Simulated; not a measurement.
TaSe2:

```
CELL_PARAMETERS angstrom
3.50985 0.00000 0.00000
-1.75492 3.03962 0.00000
0.00000 0.00000 6.59960
ATOMIC_POSITIONS crystal
Ta 0.00000 0.00000 0.00000
Se 0.33333 0.66667 0.24661
Se 0.66667 0.33333 0.75339
```

The cell is a database's computed one.

A run of the program on this cell left the log below. Logs are shortened: lines on timing, memory, paths and dates and some standing lists are left out, and cuts for length are marked.

```text
Warning: RAYON_NUM_THREADS=2 ignored (pool sized by the plan → 2); use --threads N
Engine: dft, x86_64-unknown-linux-gnu
Pseudopotentials: kind: paw
Pseudopotential: Ta, paw, valence charge 13, recommended cutoff 420 eV (normal), Ta.paw
Pseudopotential: Se, paw, valence charge 16, recommended cutoff 420 eV (normal), Se.paw
Functional definition: SPW92
  exchange = slater_x
  correlation = pw_c
Crystal: 3 atoms, lattice volume = 70.408 Å³
Basis set: ecut = 420 eV, 1349 PW (Γ)
Bands: 27, of which v1, the nominal top of the filled ones, is band 23 counted from 1 (22 counted from 0)
Symmetry: 12 space group operations
Space group: P-3m1 (ITA 164), of the structure as read, at distance tolerance 4.1e-5 Å
k-points: 43 of 324
Non-local potential: Ta, projectors of the file, l = 0: 3, l = 1: 2, l = 2: 2, l = 3: 1
Non-local potential: Se, projectors of the file, l = 0: 2, l = 1: 2, l = 2: 3, l = 3: 1
PAW form: soft (Blöchl's): semilocal exchange-correlation on the pseudo side does not see the compensation charge
PAW frozen core: Ta, regenerated for the run's functional, and the local potential with it (the file was generated under x = pbe(κ = 0.804, μ = 0.2195149727645171), c = pbe(β = 0.06672455060314922))
PAW frozen core: Se, regenerated for the run's functional, and the local potential with it (the file was generated under x = pbe(κ = 0.804, μ = 0.2195149727645171), c = pbe(β = 0.06672455060314922))
PAW one-centre angular grid: Ta, 590 points (default); XC on 64 Gauss nodes
PAW one-centre angular grid: Se, 590 points (default); XC on 64 Gauss nodes
Initial density: superposition of atomic densities (neutral atoms: chi_scale 0, normalization atom), corrected by the library's trained network
Initial wavefunctions: pseudopotential atomic-orbital guess
Functional: x = slater, c = lda
SCF iter   1: F=—  HF=-20451.471526 eV  |F-HF|=—  |Δ(HF+E_count)|=         —  Δρ=4.60e-3  dr2=1.27e-2  ethr=1.77e-3  ⟨swp⟩=5.7  Hψ=4788  notcnv=0
preconditioner: auto → LDOS  [metal: Δε(μ)=0.037 eV  Ē_g=8.147 eV  σ=0.050 eV  W_gap=0.18  n_scr=22 (ndim 8)  ℏωp=18.2 eV  f_vac=0.097  D(μ)=2.27/eV (n_scr^D=22)  β→1.0]
SCF iter   2: F=—  HF=-20451.469561 eV  |F-HF|=—  |Δ(HF+E_count)|=   1.97e-3  Δρ=1.02e-3  dr2=7.34e-4  ethr=2.82e-5  ⟨swp⟩=2.0  Hψ=2464  notcnv=0
[... 92 lines left out ...]
  E_vpaw       = 308.640702  (= ΣTr[D̂ρ^β])
  E_aug_tail   = -0.001067  (compensation charges beyond the density's cutoff)
  E_ewald      = -4951.898447
  E_core_change = 4.693627  (= ΣΔE_core)
  E_smearing   = -0.011695  (= −TS)
  E_closure    = 0.000000  (closes the sum)
  Σ components = -20451.598511   (vs F -20451.598511, Δ=0.00e0)
--- Forces (eV/Å), atoms counted from 1 ---
  atom   1  Ta     0.00000000     0.00000000     0.00000000
  atom   2  Se     0.00000000     0.00000000    -0.00065765
  atom   3  Se    -0.00000000     0.00000000     0.00065765
  max |Σ_I F_I| component: 2.31e-18 eV/Å
--- Stress (GPa, compression-positive) ---
       -0.019094      -0.000000       0.000000
       -0.000000      -0.019094      -0.000000
        0.000000      -0.000000      -0.030689
  P = ⅓ Tr σ = -0.0230 GPa (-0.230 kbar)
--- Band table (eV; the first three rows and the last of 43) ---
  k-point 0: bands = ["-55.8466", "-35.3433", "-35.3433", "-35.3429", "-35.3429", "-35.3339", "-35.3339", "-35.3338", "-35.3338", "-35.3322", "-35.3315", "-22.3365", "-22.3064", "-22.3064", "-2.5029", "-0.7512", "5.5891", "9.6165", "9.6165", "11.9229", "12.2480", "12.9079", "12.9079", "12.9499", "12.9499", "16.5053", "16.5053"]
  k-point 1: bands = ["-55.8466", "-35.3436", "-35.3436", "-35.3426", "-35.3426", "-35.3340", "-35.3340", "-35.3337", "-35.3337", "-35.3321", "-35.3316", "-22.3366", "-22.3064", "-22.3064", "-2.3319", "-1.0561", "6.2027", "9.6449", "9.6449", "10.1954", "12.7671", "12.7671", "12.9365", "12.9365", "13.2217", "16.7813", "16.7813"]
  k-point 2: bands = ["-55.8466", "-35.3438", "-35.3438", "-35.3424", "-35.3424", "-35.3340", "-35.3340", "-35.3337", "-35.3337", "-35.3319", "-35.3319", "-22.3367", "-22.3064", "-22.3064", "-2.0316", "-1.4787", "7.2180", "8.7601", "9.6746", "9.6746", "12.6367", "12.6367", "12.9226", "12.9226", "13.5035", "17.0664", "17.0664"]
  k-point 42: bands = ["-55.8347", "-35.3442", "-35.3428", "-35.3428", "-35.3414", "-35.3333", "-35.3333", "-35.3332", "-35.3329", "-35.3302", "-35.3302", "-22.4806", "-22.4806", "-22.2745", "-0.2911", "-0.2911", "7.4443", "7.4443", "7.5406", "8.7050", "9.3891", "9.3891", "13.6951", "13.6951", "14.3053", "17.8060", "17.8060"]
--- Relaxed structure (6 steps of the walk, 6 accepted, 1 SCFs on fresh bases) ---
  F+E_penalty+E_count = -20451.59851126 eV   max|allowed force component| = 6.577e-4 eV/Å   (the final SCF, on the basis selected at the relaxed cell)
  cell:  # Å, volume = 61.2697 Å³
    - [3.3963203016463925, 2.7933802594111032e-11, -6.548077990540737e-33]
    - [-1.6981601508473876, 2.9412996606006363, -3.6254366323008275e-33]
    - [-1.2312411230929099e-32, -1.4980100330963735e-32, 6.133353889274099]
  atoms:
    - { symbol: Ta, position: [-6.712069312490017e-34, -3.295648688495083e-34, 2.635549485807631e-82] }
    - { symbol: Se, position: [0.3333333333333333, 0.6666666666666666, 0.2703289633426554] }
    - { symbol: Se, position: [0.6666666666666666, 0.33333333333333337, 0.7296710366573447] }
```

**Question.** Write the input and the command behind it.

**Answer.** Relaxation of cell and atoms with LDA, no spin polarisation. The files as run (others can give the same):

input.yaml
```yaml
crystal:
  lattice:
    - [3.5098476785, 0.0, 0.0]
    - [-1.7549238393, 3.039617253, 0.0]
    - [0.0, 0.0, 6.59959885]
  atoms:
    - { symbol: Ta, position: [0.0, 0.0, 0.0] }
    - { symbol: Se, position: [0.3333333333, 0.6666666667, 0.24660727] }
    - { symbol: Se, position: [0.6666666667, 0.3333333333, 0.75339273] }
hamiltonian:
  xc: lda
  pseudopotentials: { kind: paw }
kpoints:
  mp_grid: { grid: [9, 9, 4] }
scf:
  occupations: { method: fermi_dirac, width: 0.05 }
output:
  forces: true
  stress: true
  eigenvalues: true
relax:
  f_tol: 0.01
  max_steps: 40
  cell: { stress_tol: 0.05 }
```

Potentials or basis: built-in PAW.
Command:
```sh
$ dft run input.yaml --threads 2 --pin off --max-ram 5632MiB --backend cpu --events-out ev --progress --plain --runs-dir out
```

Caveat: the plane-wave basis is chosen anew once the cell has moved, so the energies of steps on either side of that aren't comparable; the PAW data sets come from PBE, with cores solved anew for the run's functional, which leaves a small shift of forces and pressure.

Cost: the LDA cell relaxation behind this (3 atoms in its input) took 17 s on 2 threads of Intel Xeon Platinum 8259CL (Skylake/Cascade Lake), with a peak memory of 0.46 GiB. The host was shared, so the time is rough. The program was a development build.
